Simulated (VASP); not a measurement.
# LiBr (Fm-3m) in VASP: settings compared

The runs below take LiBr through band structure, with PBE, LDA, vdW-DF-cx.

Everything below comes from runs of VASP 6.6.1. Logs are shortened: lines on timing, memory, paths and dates and some standing lists are left out, and cuts for length are marked.

**1. The structure**

Symmetry: Fm-3m, No. 225, cubic system. Conventional cell: a = 5.501 Å, b = 5.501 Å, c = 5.501 Å, α = 90.00°, β = 90.00°, γ = 90.00°. Br (site symmetry m-3m) has 6 Li at 2.75 Å as nearest neighbours. Around Li (site symmetry m-3m) lie 6 Br at 2.75 Å.

**2. Band structure, PBE, spin-orbit coupling, no magnetisation**

Input file INCAR:

```
PREC = Accurate
ENCUT = 520
EDIFF = 1E-7
ISMEAR = 0
SIGMA = 0.02
LREAL = False
LASPH = True
NELM = 60
ALGO = Normal
ISIF = 2
LWAVE = False
LCHARG = False
MAGMOM = 0 0 0 0 0 0
LORBIT = 11
LSORBIT = True
GGA_COMPAT = False
GGA = PE
KPAR = 2
```

Input file KPOINTS:

```
regular mesh
0
Gamma
  6 6 6
```

Input file POSCAR:

```
LiBr
1.0
    0.0000000000      2.7506500000      2.7506500000
    2.7506500000      0.0000000000      2.7506500000
    2.7506500000      2.7506500000      0.0000000000
Br Li
1 1
Direct
    0.5000000000      0.5000000000      0.5000000000
    0.0000000000      0.0000000000      0.0000000000
```

Input file KPOINTS_OPT:

```
path GXWKGLUWLK,UX
10
line-mode
reciprocal
 0.0000000000  0.0000000000  0.0000000000  G
 0.5000000000  0.0000000000  0.5000000000  X

 0.5000000000  0.0000000000  0.5000000000  X
 0.5000000000  0.2500000000  0.7500000000  W

 0.5000000000  0.2500000000  0.7500000000  W
 0.3750000000  0.3750000000  0.7500000000  K

 0.3750000000  0.3750000000  0.7500000000  K
 0.0000000000  0.0000000000  0.0000000000  G

 0.0000000000  0.0000000000  0.0000000000  G
 0.5000000000  0.5000000000  0.5000000000  L

 0.5000000000  0.5000000000  0.5000000000  L
 0.6250000000  0.2500000000  0.6250000000  U

 0.6250000000  0.2500000000  0.6250000000  U
 0.5000000000  0.2500000000  0.7500000000  W

 0.5000000000  0.2500000000  0.7500000000  W
 0.5000000000  0.5000000000  0.5000000000  L

 0.5000000000  0.5000000000  0.5000000000  L
 0.3750000000  0.3750000000  0.7500000000  K

 0.6250000000  0.2500000000  0.6250000000  U
 0.5000000000  0.0000000000  0.5000000000  X
```

Potentials or basis: VASP PAW PBE potentials, release 64 (Br, Li_sv).

Run with:

```bash
$ cat potpaw_PBE.64/Br/POTCAR potpaw_PBE.64/Li_sv/POTCAR > POTCAR
$ mpirun -np 2 vasp_ncl > vasp.out
```

OUTCAR:

```text
PREC = Accurate
   ENCUT = 520
   EDIFF = 1E-7
   ISMEAR = 0
   LREAL = False
   LASPH = True
   NELM = 60
   ISIF = 2
   LORBIT = 11
   LSORBIT = True
   GGA = PE

 ion  position               nearest neighbor table
   1  0.500  0.500  0.500-
   2  0.000  0.000  0.000-

  LATTYP: Found a face centered cubic cell.
 ALAT       =     5.5013000000

  Lattice vectors:

 A1 = (   0.0000000000,   2.7506500000,   2.7506500000)
 A2 = (   2.7506500000,   0.0000000000,   2.7506500000)
 A3 = (   2.7506500000,   2.7506500000,   0.0000000000)

Analysis of symmetry for initial positions (statically):
=====================================================================
 Subroutine PRICEL returns:
 Original cell was already a primitive cell.

 Routine SETGRP: Setting up the symmetry group for a
 face centered cubic supercell.

 Subroutine GETGRP returns: Found 48 space group operations
 (whereof 48 operations were pure point group operations)
 out of a pool of 48 trial point group operations.

The static configuration has the point symmetry O_h .

Analysis of symmetry for dynamics (positions and initial velocities):
=====================================================================
 Subroutine PRICEL returns:
 Original cell was already a primitive cell.

 Routine SETGRP: Setting up the symmetry group for a
 face centered cubic supercell.

 Subroutine GETGRP returns: Found 48 space group operations
 (whereof 48 operations were pure point group operations)
 out of a pool of 48 trial point group operations.

The dynamic configuration has the point symmetry O_h .

Analysis of structural, dynamic, and magnetic symmetry:
=====================================================================
 Subroutine PRICEL returns:
 Original cell was already a primitive cell.

 Routine SETGRP: Setting up the symmetry group for a
 face centered cubic supercell.

 Subroutine GETGRP returns: Found 48 space group operations
 (whereof 48 operations were pure point group operations)
 out of a pool of 48 trial point group operations.

The overall configuration has the point symmetry O_h .

 Subroutine INISYM returns: Found 48 space group operations
 (whereof 48 operations are pure point group operations),
 and found     1 'primitive' translations

----------------------------------------------------------------------------------------

                                     Primitive cell

  volume of cell :      41.6233

  direct lattice vectors                    reciprocal lattice vectors
     0.000000000  2.750650000  2.750650000    -0.181775217  0.181775217  0.181775217
     2.750650000  0.000000000  2.750650000     0.181775217 -0.181775217  0.181775217
     2.750650000  2.750650000  0.000000000     0.181775217  0.181775217 -0.181775217

  length of vectors
     3.890006535  3.890006535  3.890006535     0.314843911  0.314843911  0.314843911

  position of ions in fractional coordinates (direct lattice)
     0.500000000  0.500000000  0.500000000
     0.000000000  0.000000000  0.000000000

  ion indices of the primitive-cell ions
   primitive index   ion index
                 1           1
                 2           2

----------------------------------------------------------------------------------------

 KPOINTS: regular mesh

Automatic generation of k-mesh.
 Grid dimensions read from file:
 generate k-points for:    6    6    6

 Generating k-lattice:

  Cartesian coordinates                     Fractional coordinates (reciprocal lattice)
    -0.030295869  0.030295869  0.030295869     0.166666667  0.000000000  0.000000000
     0.030295869 -0.030295869  0.030295869     0.000000000  0.166666667  0.000000000
     0.030295869  0.030295869 -0.030295869     0.000000000  0.000000000  0.166666667

  Length of vectors
     0.052473985  0.052473985  0.052473985

  Shift w.r.t. Gamma in fractional coordinates (k-lattice)
     0.000000000  0.000000000  0.000000000
[... 34 lines left out ...]
   ISTART =      0    job   : 0-new  1-cont  2-samecut
   ICHARG =      2    charge: 1-file 2-atom 10-const
   ISPIN  =      1    spin polarized calculation?
   LNONCOLLINEAR =      T non collinear calculations
   LSORBIT =      T    spin-orbit coupling
   LASPH  =      T    aspherical Exc in radial PAW
   ENCUT  =  520.0 eV  38.22 Ry    6.18 a.u.   7.23  7.23  7.23*2*pi/ulx,y,z
   NELM   =     60;   NELMIN=  2; NELMDL= -5     # of ELM steps
   EDIFF  = 0.1E-06   stopping-criterion for ELM
   LREAL  =      F    real-space projection
   EDIFFG = 0.1E-05   stopping-criterion for IOM
   NSW    =      0    number of steps for IOM
   IBRION =     -1    ionic relax: 0-MD 1-quasi-New 2-CG
   NFREE  =      0    steps in history (QN), initial steepest desc. (CG)
   ISIF   =      2    stress and relaxation
   ISYM   =      2    0-nonsym 1-usesym 2-fastsym
   POTIM  = 0.5000    time-step for ionic-motion
   TEBEG  =    0.0;   TEEND  =   0.0 temperature during run
   PSTRESS=    0.0 pullay stress
   NELECT =      10.0000    total number of electrons
   NUPDOWN=      -1.0000    fix difference up-down
   EMIN   =  10.00;   EMAX   =-10.00  energy-range for DOS
   EFERMI =   0.00;   METHOD = LEGACY
   ISMEAR =     0;   SIGMA  =   0.02  broadening in eV -4-tet -1-fermi 0-gaus
   EFERMI_NEDOS =   21; number of points for ismear=-14 and -15
   IALGO  =     38    algorithm
   IMIX   =      4    mixing-type and parameters
     AMIX     =   0.40;   BMIX     =  1.00
     AMIX_MAG =   1.60;   BMIX_MAG =  1.00
  volume/ion in A,a.u.               =      20.81       140.44
  Fermi-wavevector in a.u.,A,eV,Ry     =   1.017723  1.923217 14.092366  1.035760
  Thomas-Fermi vector in A             =   2.151140
   LORBIT       =     11    0 simple, 1 ext, 2 COOP (PROOUT), +10 PAW based schemes
   GGA     = PE    functional components
   LHFCALC =     F    Hartree Fock is set to
   AEXX    =    0.0000 exact exchange contribution
   IVDW    =     0    specifies the selected vdW correction
   LEPSILON=     F    determine dielectric tensor
   LRPA    =     F    only Hartree local field effects (RPA)
 Gauss-broadening in eV      SIGMA  =   0.02
  energy-cutoff  :      520.00
  volume of cell :       41.62
 maximum number of plane-waves:      2278
 NGX is ok and might be reduce to    30
   NGX = 15   NGY = 15   NGZ = 15

 number of electron      10.0000000 magnetization       0.0000000      0.0000000      0.0000000

 number of electron      10.0000002 magnetization       0.0000000     -0.0000000      0.0000000

 number of electron      10.0000002 magnetization      -0.0000000      0.0000000     -0.0000000

 Free energy of the ion-electron system (eV)
  ---------------------------------------------------
  ext. energy  EPLUGINS =         0.00000000
  ---------------------------------------------------
  free energy    TOTEN  =        -6.66911719 eV

  energy without entropy =       -6.66911719  energy(sigma->0) =       -6.66911719

 E-fermi :   0.5997     XC(G=0):  -8.4258

 val. band max:        0.4874801952   @ k =   0.0000   0.0000   0.0000
 cond. band min:       5.2594800189   @ k =   0.0000   0.0000   0.0000
 fundamental gap:      4.7719998237
 Fermi energy:         0.5996931041

 k-point     1 :       0.0000    0.0000    0.0000
  band No.  band energies     occupation
      1     -44.0940      1.00000
      2     -44.0940      1.00000
      3     -13.1182      1.00000
      4     -13.1182      1.00000
      5      -0.0494      1.00000
      6      -0.0494      1.00000
[... 313 lines left out ...]
      5      -2.2535      1.00000
      6      -2.2535      1.00000
[... 10 lines left out ...]
     17      10.8562      0.00000
     18      10.8562      0.00000

------------------------ aborting loop because EDIFF is reached ----------------------------------------

  FORCE on cell =-STRESS in cart. coord.  units (eV):
  Direction    XX          YY          ZZ          XY          YZ          ZX
  --------------------------------------------------------------------------------------
  -------------------------------------------------------------------------------------
  Total        0.0304530      0.0304530      0.0304530      0.0000000      0.0000000      0.0000000
  in kB        1.1722088      1.1722088      1.1722088      0.0000000      0.0000000      0.0000000
  external PRESSURE =       1.1722088 kB  Pullay stress =       0.0000000 kB

 VOLUME and BASIS-vectors are now :
 -----------------------------------------------------------------------------
  energy-cutoff  :      520.00
  volume of cell :       41.62
      direct lattice vectors                 reciprocal lattice vectors
     0.000000000  2.750650000  2.750650000    -0.181775217  0.181775217  0.181775217
     2.750650000  0.000000000  2.750650000     0.181775217 -0.181775217  0.181775217
     2.750650000  2.750650000  0.000000000     0.181775217  0.181775217 -0.181775217

 POSITION                                       TOTAL-FORCE (eV/Angst)
 -----------------------------------------------------------------------------------
      2.75065      2.75065      2.75065         0.000000      0.000000      0.000000
      0.00000      0.00000      0.00000         0.000000     -0.000000     -0.000000
 -----------------------------------------------------------------------------------
    total drift:                                0.000000      0.000000      0.000000

  FREE ENERGIE OF THE ION-ELECTRON SYSTEM (eV)
  ---------------------------------------------------
  free  energy   TOTEN  =        -6.6691171908 eV

  energy  without entropy=       -6.6691171908  energy(sigma->0) =       -6.66911719

 Spin-Orbit-Coupling matrix elements

 Ion:    1  E_soc:     -0.0503498
 l=   1
     0.0000000    -0.0083901    -0.0083901
    -0.0083901     0.0000000    -0.0083901
    -0.0083901    -0.0083901     0.0000000
 l=   2
     0.0000000    -0.0000003     0.0000000    -0.0000003    -0.0000012
    -0.0000003     0.0000000    -0.0000009    -0.0000003    -0.0000003
     0.0000000    -0.0000009     0.0000000    -0.0000009     0.0000000
    -0.0000003    -0.0000003    -0.0000009     0.0000000    -0.0000003
    -0.0000012    -0.0000003     0.0000000    -0.0000003     0.0000000
 l=   3
     0.0000000     0.0000000     0.0000000     0.0000000     0.0000000     0.0000000     0.0000000
     0.0000000     0.0000000     0.0000000     0.0000000     0.0000000     0.0000000     0.0000000
     0.0000000     0.0000000     0.0000000     0.0000000     0.0000000     0.0000000     0.0000000
     0.0000000     0.0000000     0.0000000     0.0000000     0.0000000     0.0000000     0.0000000
     0.0000000     0.0000000     0.0000000     0.0000000     0.0000000     0.0000000     0.0000000
     0.0000000     0.0000000     0.0000000     0.0000000     0.0000000     0.0000000     0.0000000
     0.0000000     0.0000000     0.0000000     0.0000000     0.0000000     0.0000000     0.0000000

 Ion:    2  E_soc:     -0.0000005
 l=   1
     0.0000000    -0.0000001    -0.0000001
    -0.0000001     0.0000000    -0.0000001
    -0.0000001    -0.0000001     0.0000000
 l=   2
     0.0000000     0.0000000     0.0000000     0.0000000     0.0000000
     0.0000000     0.0000000     0.0000000     0.0000000     0.0000000
     0.0000000     0.0000000     0.0000000     0.0000000     0.0000000
     0.0000000     0.0000000     0.0000000     0.0000000     0.0000000
     0.0000000     0.0000000     0.0000000     0.0000000     0.0000000
 l=   3
     0.0000000     0.0000000     0.0000000     0.0000000     0.0000000     0.0000000     0.0000000
     0.0000000     0.0000000     0.0000000     0.0000000     0.0000000     0.0000000     0.0000000
     0.0000000     0.0000000     0.0000000     0.0000000     0.0000000     0.0000000     0.0000000
     0.0000000     0.0000000     0.0000000     0.0000000     0.0000000     0.0000000     0.0000000
     0.0000000     0.0000000     0.0000000     0.0000000     0.0000000     0.0000000     0.0000000
     0.0000000     0.0000000     0.0000000     0.0000000     0.0000000     0.0000000     0.0000000
     0.0000000     0.0000000     0.0000000     0.0000000     0.0000000     0.0000000     0.0000000

 total charge

# of ion       s       p       d       tot
------------------------------------------
    1        1.602   3.310   0.005   4.917
    2        2.005   0.032   0.000   2.037
--------------------------------------------------
tot          3.607   3.341   0.005   6.953

 magnetization (x)

# of ion       s       p       d       tot
------------------------------------------
    1       -0.000   0.000  -0.000  -0.000
    2        0.000   0.000   0.000   0.000
--------------------------------------------------
tot          0.000   0.000  -0.000   0.000

 magnetization (y)

# of ion       s       p       d       tot
------------------------------------------
    1        0.000   0.000  -0.000   0.000
    2        0.000   0.000   0.000   0.000
--------------------------------------------------
tot          0.000   0.000  -0.000   0.000

 magnetization (z)

# of ion       s       p       d       tot
------------------------------------------
    1       -0.000   0.000  -0.000  -0.000
    2        0.000   0.000   0.000   0.000
--------------------------------------------------
tot          0.000   0.000  -0.000   0.000
```

It took 81 s on 2 MPI ranks of Intel Xeon Platinum 8259CL at 2.50GHz (Skylake/Cascade Lake), shared host; peak memory 0.26 GiB.

What came out:

| Property | Result |
| --- | --- |
| Free energy | -6.6691 eV |
| Valence electrons inside the program's atomic spheres | Br 4.92; Li 2.04 |

Caveat: the cutoff is under 1.25 times the usual one of these potentials, so pressure, stress and relaxed cells hold a basis-set (Pulay) error.

**3. Band structure, LDA, spin-orbit coupling, no magnetisation**

Edit INCAR of step 2 so:

```diff
@@ -16,3 +16,3 @@
 GGA_COMPAT = False
-GGA = PE
+GGA = CA
 KPAR = 2
```

KPOINTS is that of step 2.

POSCAR is that of step 2.

KPOINTS_OPT is that of step 2.

Potentials or basis: VASP PAW LDA potentials, release 64 (Br, Li_sv).

Run with:

```bash
$ cat potpaw_LDA.64/Br/POTCAR potpaw_LDA.64/Li_sv/POTCAR > POTCAR
$ mpirun -np 2 vasp_ncl > vasp.out
```

It took 70 s on 2 MPI ranks of Intel Xeon Platinum 8259CL at 2.50GHz (Skylake/Cascade Lake), shared host; peak memory 0.24 GiB.

The run converged. Its results:

```yaml
Free_energy: -7.3617 eV
Valence_electrons_inside_the_program's_atomic_spheres: Br 4.89; Li 2.05
```

Caveat: the cutoff is under 1.25 times the usual one of these potentials, so pressure, stress and relaxed cells hold a basis-set (Pulay) error.

**4. Band structure, vdW-DF-cx, spin-orbit coupling, no magnetisation (atoms moved at random, drawn with an rms of 0.15 Å)**

Input file INCAR:

```
SYSTEM = LiBr
AGGAC = 0.0
ALGO = Normal
EDIFF = 1E-6
ENCUT = 520
GGA = CX
GGA_COMPAT = .FALSE.
ISIF = 2
ISMEAR = 0
LASPH = .TRUE.
LCHARG = .FALSE.
LNONCOLLINEAR = .TRUE.
LORBIT = 11
LREAL = .FALSE.
LSORBIT = .TRUE.
LUSE_VDW = .TRUE.
LWAVE = .FALSE.
MAGMOM = 0 0 0 0 0 0
NELM = 100
PREC = Accurate
SIGMA = 0.05
```

Input file KPOINTS:

```
k-points
0
G
  6 6 6
  0 0 0
```

Input file POSCAR:

```
LiBr
1.0
    0.0000000000      2.7506500000      2.7506500000
    2.7506500000      0.0000000000      2.7506500000
    2.7506500000      2.7506500000      0.0000000000
Br Li
1 1
Direct
    0.5151110000      0.4783870000      0.5489070000
    0.0169650000      0.0383850000     -0.0356230000
```

Edit KPOINTS_OPT of step 3 so:

```diff
@@ -1,3 +1,3 @@
 path GXWKGLUWLK,UX
-10
+15
 line-mode
```

Potentials or basis: VASP PAW PBE potentials, release 64 (Br, Li_sv).

Run with:

```bash
$ cat potpaw_PBE.64/Br/POTCAR potpaw_PBE.64/Li_sv/POTCAR > POTCAR
$ mpirun -np 1 vasp_ncl > vasp.out
```

It took 4.8 min on 1 thread of AMD EPYC 9R45 (Zen 5), shared host; peak memory 0.63 GiB.

The run converged. Its results:

| Property | Result |
| --- | --- |
| Free energy | -4.1210 eV |
| Largest force | 0.236 eV/Å |
| Valence electrons inside the program's atomic spheres | Br 4.92; Li 2.03 |

Forces on the atoms (eV/Å):
```
Br  -0.036 -0.200  0.120
Li   0.036  0.200 -0.120
```

Caveat: the cutoff is under 1.25 times the usual one of these potentials, so pressure, stress and relaxed cells hold a basis-set (Pulay) error; the PAW data sets were made with another functional, which shifts forces and pressure a little.
